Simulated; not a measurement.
# Fe (Im-3m): a series of runs

One crystal, Fe, is run at these levels: PBEsol; tasks: single point, equation of state.

All numbers are computed with an electronic-structure code; they aren't measurements. Logs are shortened: lines on timing, memory, paths and dates and some standing lists are left out, and cuts for length are marked.

## 1. The structure

It takes space group Im-3m (No. 229, cubic). The conventional cell has a = 2.886 Å, b = 2.886 Å, c = 2.886 Å, α = 90.00°, β = 90.00°, γ = 90.00°. Fe (site symmetry m-3m) is surrounded by 8 Fe at 2.50 Å.

## 2. Single point, PBEsol, collinear spin, ferromagnetic start, 11.30 Å³/atom (volume scaled by 0.94)

Contents of input.yaml:

```yaml
crystal:
  lattice:
    - [-1.4135427549, 1.4135427549, 1.4135427549]
    - [1.4135427549, -1.4135427549, 1.4135427549]
    - [1.4135427549, 1.4135427549, -1.4135427549]
  atoms:
    - { symbol: Fe, position: [0.0, 0.0, 0.0], spin: 3.0 }
kpoints:
  mp_grid: { grid: [13, 13, 13] }
scf:
  occupations: { method: fermi_dirac, width: 0.05 }
hamiltonian:
  xc: pbesol
  pseudopotentials: { kind: all_electron, lapw: { basis_error: 0.001 } }
magnetization:
  spin_polarized: true
output:
  forces: true
  stress: true
  eigenvalues: true
```

Potentials or basis: all-electron LAPW, scalar-relativistic.

Run with:

```bash
> dft run input.yaml --threads 2 --pin off --max-ram 6144MiB --backend cpu --events-out ev --progress --plain --runs-dir out
```

Output:

```text
Warning: RAYON_NUM_THREADS=2 ignored (pool sized by the plan → 2); use --threads N
LAPW: plane waves up to 9.128 Å⁻¹, error target 1.0e-3 eV per atom; small_component_spin mean_spin; Fe in spheres of 1.224 Å, 16 of its electrons in bands, Dirac shells [] (how accurate: hamiltonian.pseudopotentials.lapw.basis_error, Limitations)
Engine: dft, aarch64-unknown-linux-gnu
Pseudopotentials: kind: all_electron
Pseudopotential: Fe, LAPW, valence charge 16, lapw/all_electron/scalar/gaussian/Fe, Koelling and Harmon's equation, gaussian nucleus
Functional definition: PBEsol
  exchange = pbesol_x
  correlation = pbesol_c
Crystal: 1 atoms, lattice volume = 11.298 Å³
Basis set: ecut = 317.43228672082563 eV, 141 PW (Γ), exchange–correlation at level 2
Bands: 14, of which v1, the nominal top of the filled ones, is band 8 counted from 1 (7 counted from 0)
Symmetry: 48 space group operations
Space group: Im-3m (ITA 229), of the structure as read, at distance tolerance 2.2e-5 Å
Magnetic group: BNS 229.140 (UNI 1642), of the structure as read, at distance tolerance 2.2e-5 Å
k-points: 84 of 2197
Non-local potential: Fe, projectors of the file, none
Initial density: superposition of atomic densities (chi_scale 0.1, normalization cell)
Starting moments: Σ|m| = 3 μB on 1 of 1 site
Initial wavefunctions: plane waves of lowest kinetic energy (no species holds an atomic orbital)
Functional: x = pbesol(κ = 0.804, μ = 0.12345679012345678), c = pbesol(β = 0.046)
iter 1 solved again at ethr=4.47e-5 eV; its pass at ethr=1.00e-1 eV (dr2=7.15e-3 eV) is discarded
SCF iter   1: F=—  HF=-34602.383382 eV  |F-HF|=—  |Δ(HF+E_count)|=         —  Δρ=3.69e-2 (↑3.69e-2 ↓3.44e-2)  dr2=7.26e-3  dr2_m=1.28e-1  M=2.241 μB ∫|m|=2.266 μB  β_m=0.30  ethr=4.47e-5  ⟨swp⟩=3.3  Hψ=17876  notcnv=0
Mixer restart at iter 1: flushing history
preconditioner: auto → none  [metal: Δε(μ)=0.012 eV  Ē_g=15.161 eV  σ=0.050 eV  W_gap=0.06  n_scr=0 (ndim 8)  ℏωp=31.2 eV  f_vac=0.000  D(μ)=1.36/eV (n_scr^D=18)]
SCF iter   2: F=—  HF=-34602.409025 eV  |F-HF|=—  |Δ(HF+E_count)|=   2.56e-2  Δρ=2.46e-2 (↑2.46e-2 ↓2.40e-2)  dr2=1.36e-3  dr2_m=6.02e-2  M=2.246 μB ∫|m|=2.284 μB  β_m=0.52  ethr=4.47e-5  ⟨swp⟩=2.2  Hψ=6664  notcnv=0
SCF iter   3: F=—  HF=-34602.473368 eV  |F-HF|=—  |Δ(HF+E_count)|=   6.43e-2  Δρ=1.23e-2 (↑1.23e-2 ↓1.05e-2)  dr2=2.57e-3  dr2_m=1.23e-2  M=2.127 μB ∫|m|=2.198 μB  β_m=0.48  ethr=8.47e-6  ⟨swp⟩=3.0  Hψ=7555  notcnv=0
iter 4 solved again at ethr=8.22e-10 eV; its pass at ethr=8.47e-6 eV (dr2=1.31e-7 eV) is discarded
SCF iter   4: F=—  HF=-34602.466041 eV  |F-HF|=—  |Δ(HF+E_count)|=   7.33e-3  Δρ=5.72e-4 (↑5.70e-4 ↓5.72e-4)  dr2=1.29e-7  dr2_m=3.37e-5  M=2.124 μB ∫|m|=2.217 μB  β_m=0.74  ethr=8.22e-10  ⟨swp⟩=3.7  Hψ=12958  notcnv=0
SCF iter   5: F=—  HF=-34602.467251 eV  |F-HF|=—  |Δ(HF+E_count)|=         —  Δρ=1.82e-4 (↑1.82e-4 ↓1.41e-4)  dr2=4.71e-7  dr2_m=2.56e-6  M=2.123 μB ∫|m|=2.218 μB  β_m=0.87  ethr=8.06e-10  ⟨swp⟩=4.0  Hψ=7589  notcnv=0
the basis was enlarged: its passes take 1016.2 KiB over the memory plan, 2 of 2 planned eigensolver slots
SCF iter   6: F=—  HF=-34602.467348 eV  |F-HF|=—  |Δ(HF+E_count)|=   9.68e-5  Δρ=1.30e-4 (↑1.14e-4 ↓1.30e-4)  dr2=1.03e-7  dr2_m=1.50e-6  M=2.120 μB ∫|m|=2.216 μB  β_m=0.85  ethr=8.06e-10  ⟨swp⟩=3.5  Hψ=7052  notcnv=0
SCF iter   7: F=—  HF=-34602.467344 eV  |F-HF|=—  |Δ(HF+E_count)|=   3.61e-6  Δρ=1.22e-5 (↑7.56e-6 ↓1.22e-5)  dr2=2.11e-9  dr2_m=9.82e-9  M=2.119 μB ∫|m|=2.216 μB  β_m=0.93  ethr=6.45e-10  ⟨swp⟩=3.0  Hψ=6254  notcnv=0
SCF iter   8: F=-34602.467344 eV  HF=-34602.467344 eV  |F-HF|=2.31e-9  |Δ(HF+E_count)|=   1.54e-7  Δρ=3.13e-6 (↑3.07e-6 ↓3.13e-6)  dr2=2.12e-11  dr2_m=9.80e-10  M=2.120 μB ∫|m|=2.216 μB  ethr=1.32e-11  ⟨swp⟩=3.0  Hψ=6623  notcnv=0
SCF 1 converged in 8 iterations: F = -34602.467344 eV  dr2 = 2.12e-11
SCF converged after 8 iterations
Magnetization: 2.1196 μB (9.0598 up, 6.9402 down)
Absolute magnetization: 2.2161 μB (∫|ρ↑−ρ↓|)
Spin contamination: 0.0311 ħ² per cell (⟨S²⟩ above its minimum at these occupations)
Per-site moments (μB) at R_I (Å): [(2.165757160854062, 1.224163916837368)]
Free energy (F): -34602.467344 eV
Harris-Foulkes:  -34602.467344 eV  (|F-HF|=2.31e-9)
Internal energy: -34602.458432 eV  (E = F + TS)
E sigma→0 (E₀):  -34602.462888 eV
Entropy (-TS):   -0.008912 eV (-8.912 meV/atom)
Fermi energy:    18.649013 eV
--- Per-component energies (eV) ---
  E_band       = -209.077174
  E_kinetic    = 35073.014230
  E_xc         = -1490.090754
  E_electrostatic = -68185.381908  (all electrons and nuclei)
  E_smearing   = -0.008912  (= −TS)
  E_closure    = 0.000000  (closes the sum)
  E_atoms      = -34592.699444  (free atoms, spherical and without spin; not in F)
  Σ components = -34602.467344   (vs F -34602.467344, Δ=0.00e0)
  Basis errors (estimates in eV, not in F): energy 2.6e-4 per atom: plane waves 2.3e-4 (1.2e-4 summed), levels above the bands 9.1e-186, relativity 6.2e-9, radial functions 3.5e-5, core shells 6.6e-9; eigenvalues (radial functions only) 3.4e-5; not estimated: angular momenta, meshes, grids; target (lapw.basis_error) 1.0e-3; muffin-tin radii Fe 1.224 Å
--- Forces (eV/Å), atoms counted from 1 ---
  atom   1  Fe     0.00000000    -0.00000000     0.00000000
  max |Σ_I F_I| component: 1.40e-31 eV/Å
--- Stress (GPa, compression-positive) ---
       -9.432297       0.000000       0.000000
        0.000000      -9.432297      -0.000000
        0.000000      -0.000000      -9.432297
  P = ⅓ Tr σ = -9.4323 GPa (-94.323 kbar)
--- Band table (eV; the first three rows and the last of 168) ---
  k-point 0 ↑: bands = ["-69.1414", "-35.0617", "-35.0617", "-35.0617", "10.0031", "16.3285", "16.3285", "16.3285", "17.5820", "17.5820", "42.9370", "42.9370", "42.9370", "48.5403"]
  k-point 1 ↑: bands = ["-69.1367", "-35.0867", "-35.0700", "-35.0617", "10.2491", "16.2598", "16.3210", "16.4623", "17.5154", "17.5875", "41.5972", "42.6343", "42.8364", "47.6880"]
  k-point 2 ↑: bands = ["-69.1237", "-35.1555", "-35.0928", "-35.0617", "10.9561", "16.0729", "16.2630", "16.8447", "17.4017", "17.6061", "38.6617", "41.5007", "42.6082", "45.6323"]
  k-point 83 ↓: bands = ["-66.4629", "-32.9137", "-32.9090", "-32.9090", "15.5190", "15.5366", "20.7822", "20.7822", "20.8807", "28.0208", "28.9945", "28.9945", "35.4295", "35.8958"]
```

Run time: 8.2 s. Hardware: 2 threads of Arm Neoverse V1, shared host; peak memory 0.34 GiB.

What came out:

- Free energy: -34602.4673 eV
- Pressure: -9.4 GPa
- Band gap on the k mesh: none (metal or under the smearing width)
- Net moment: 2.12 μB per cell
- Absolute moment: 2.22 μB per cell
- Site moments: Fe +2.17 μB

## 3. Single point, PBEsol, collinear spin, ferromagnetic start, 11.54 Å³/atom (volume scaled by 0.96)

Changes to input.yaml since step 2:

```diff
@@ -2,5 +2,5 @@
   lattice:
-    - [-1.4135427549, 1.4135427549, 1.4135427549]
-    - [1.4135427549, -1.4135427549, 1.4135427549]
-    - [1.4135427549, 1.4135427549, -1.4135427549]
+    - [-1.4234976093, 1.4234976093, 1.4234976093]
+    - [1.4234976093, -1.4234976093, 1.4234976093]
+    - [1.4234976093, 1.4234976093, -1.4234976093]
   atoms:
```

Potentials or basis: all-electron LAPW, scalar-relativistic.

Run with:

```bash
> dft run input.yaml --threads 2 --pin off --max-ram 6144MiB --backend cpu --events-out ev --progress --plain --runs-dir out
```

Wall time 9 s (2 threads of Arm Neoverse V1, shared host); peak memory 0.34 GiB.

It converged, with:

- Free energy: -34602.4504 eV
- Pressure: -13.0 GPa
- Band gap on the k mesh: none (metal or under the smearing width)
- Net moment: 2.15 μB per cell
- Absolute moment: 2.25 μB per cell
- Site moments: Fe +2.20 μB

## 4. Single point, PBEsol, collinear spin, ferromagnetic start, 11.78 Å³/atom (volume scaled by 0.98)

Changes to input.yaml since step 3:

```diff
@@ -2,5 +2,5 @@
   lattice:
-    - [-1.4234976093, 1.4234976093, 1.4234976093]
-    - [1.4234976093, -1.4234976093, 1.4234976093]
-    - [1.4234976093, 1.4234976093, -1.4234976093]
+    - [-1.4333151444, 1.4333151444, 1.4333151444]
+    - [1.4333151444, -1.4333151444, 1.4333151444]
+    - [1.4333151444, 1.4333151444, -1.4333151444]
   atoms:
```

Run with:

```bash
> dft run input.yaml --threads 2 --pin off --max-ram 6144MiB --backend cpu --events-out ev --progress --plain --runs-dir out
```

Wall time 9.2 s (2 threads of Arm Neoverse V1, shared host); peak memory 0.35 GiB.

Results (log left out):

| Property | Result |
| --- | --- |
| Free energy | -34602.4286 eV |
| Pressure | -16.0 GPa |
| Band gap on the k mesh | none (metal or under the smearing width) |
| Net moment | 2.19 μB per cell |
| Absolute moment | 2.30 μB per cell |
| Site moments | Fe +2.24 μB |

## 5. Single point, PBEsol, collinear spin, ferromagnetic start, 12.02 Å³/atom

Changes to input.yaml since step 4:

```diff
@@ -2,5 +2,5 @@
   lattice:
-    - [-1.4333151444, 1.4333151444, 1.4333151444]
-    - [1.4333151444, -1.4333151444, 1.4333151444]
-    - [1.4333151444, 1.4333151444, -1.4333151444]
+    - [-1.443, 1.443, 1.443]
+    - [1.443, -1.443, 1.443]
+    - [1.443, 1.443, -1.443]
   atoms:
```

Run with:

```bash
> dft run input.yaml --threads 2 --pin off --max-ram 6144MiB --backend cpu --events-out ev --progress --plain --runs-dir out
```

It took 9.5 s on 2 threads of Arm Neoverse V1, shared host; peak memory 0.35 GiB.

It converged, with:

```
Free energy            : -34602.4029 eV
Pressure               : -18.1 GPa
Band gap on the k mesh : none (metal or under the smearing width)
Net moment             : 2.25 μB per cell
Absolute moment        : 2.37 μB per cell
Site moments           : Fe +2.31 μB
```

## 6. Single point, PBEsol, collinear spin, ferromagnetic start, 12.26 Å³/atom (volume scaled by 1.02)

Changes to input.yaml since step 5:

```diff
@@ -2,5 +2,5 @@
   lattice:
-    - [-1.443, 1.443, 1.443]
-    - [1.443, -1.443, 1.443]
-    - [1.443, 1.443, -1.443]
+    - [-1.4525565699, 1.4525565699, 1.4525565699]
+    - [1.4525565699, -1.4525565699, 1.4525565699]
+    - [1.4525565699, 1.4525565699, -1.4525565699]
   atoms:
```

Potentials or basis: all-electron LAPW, scalar-relativistic.

Run with:

```bash
> dft run input.yaml --threads 2 --pin off --max-ram 6144MiB --backend cpu --events-out ev --progress --plain --runs-dir out
```

Run time: 9.4 s. Hardware: 2 threads of Arm Neoverse V1, shared host; peak memory 0.34 GiB.

It converged, with:

```yaml
Free_energy: -34602.3745 eV
Pressure: -19.8 GPa
Band_gap_on_the_k_mesh: none (metal or under the smearing width)
Net_moment: 2.32 μB per cell
Absolute_moment: 2.44 μB per cell
Site_moments: Fe +2.38 μB
```

## 7. Single point, PBEsol, collinear spin, ferromagnetic start, 12.50 Å³/atom (volume scaled by 1.04)

Changes to input.yaml since step 6:

```diff
@@ -2,5 +2,5 @@
   lattice:
-    - [-1.4525565699, 1.4525565699, 1.4525565699]
-    - [1.4525565699, -1.4525565699, 1.4525565699]
-    - [1.4525565699, 1.4525565699, -1.4525565699]
+    - [-1.4619890197, 1.4619890197, 1.4619890197]
+    - [1.4619890197, -1.4619890197, 1.4619890197]
+    - [1.4619890197, 1.4619890197, -1.4619890197]
   atoms:
```

Run with:

```bash
> dft run input.yaml --threads 2 --pin off --max-ram 6144MiB --backend cpu --events-out ev --progress --plain --runs-dir out
```

Wall time 9.2 s (2 threads of Arm Neoverse V1, shared host); peak memory 0.35 GiB.

It converged, with:

```yaml
Free_energy: -34602.3437 eV
Pressure: -21.1 GPa
Band_gap_on_the_k_mesh: none (metal or under the smearing width)
Net_moment: 2.39 μB per cell
Absolute_moment: 2.52 μB per cell
Site_moments: Fe +2.45 μB
```

## 8. Single point, PBEsol, collinear spin, ferromagnetic start, 12.74 Å³/atom (volume scaled by 1.06)

Changes to input.yaml since step 7:

```diff
@@ -2,5 +2,5 @@
   lattice:
-    - [-1.4619890197, 1.4619890197, 1.4619890197]
-    - [1.4619890197, -1.4619890197, 1.4619890197]
-    - [1.4619890197, 1.4619890197, -1.4619890197]
+    - [-1.4713013028, 1.4713013028, 1.4713013028]
+    - [1.4713013028, -1.4713013028, 1.4713013028]
+    - [1.4713013028, 1.4713013028, -1.4713013028]
   atoms:
```

Run with:

```bash
> dft run input.yaml --threads 2 --pin off --max-ram 6144MiB --backend cpu --events-out ev --progress --plain --runs-dir out
```

Wall time 8.9 s (2 threads of Arm Neoverse V1, shared host); peak memory 0.35 GiB.

It converged, with:

```
Free energy            : -34602.3118 eV
Pressure               : -21.3 GPa
Band gap on the k mesh : none (metal or under the smearing width)
Net moment             : 2.50 μB per cell
Absolute moment        : 2.63 μB per cell
Site moments           : Fe +2.56 μB
```

## 9. Equation of state, PBEsol, collinear spin, ferromagnetic start

Potentials or basis: all-electron LAPW, scalar-relativistic.

This step only gathers the single runs of the series.

What came out:

```
Equilibrium volume : 10.86 Å³/atom (rough: see the caveat)
Bulk modulus       : 280 GPa (rough)
```

Energy against volume, from the lowest point:
```
volume (Å³/atom)  energy (meV/atom)
          11.298               0.00
          11.538              16.92
          11.778              38.77
          12.019              64.42
          12.259              92.89
          12.499             123.62
          12.740             155.50
```

Caveat: the fit is doubtful: noisy points or a state that changes with volume; the minimum lies near or beyond the end of the volumes run.
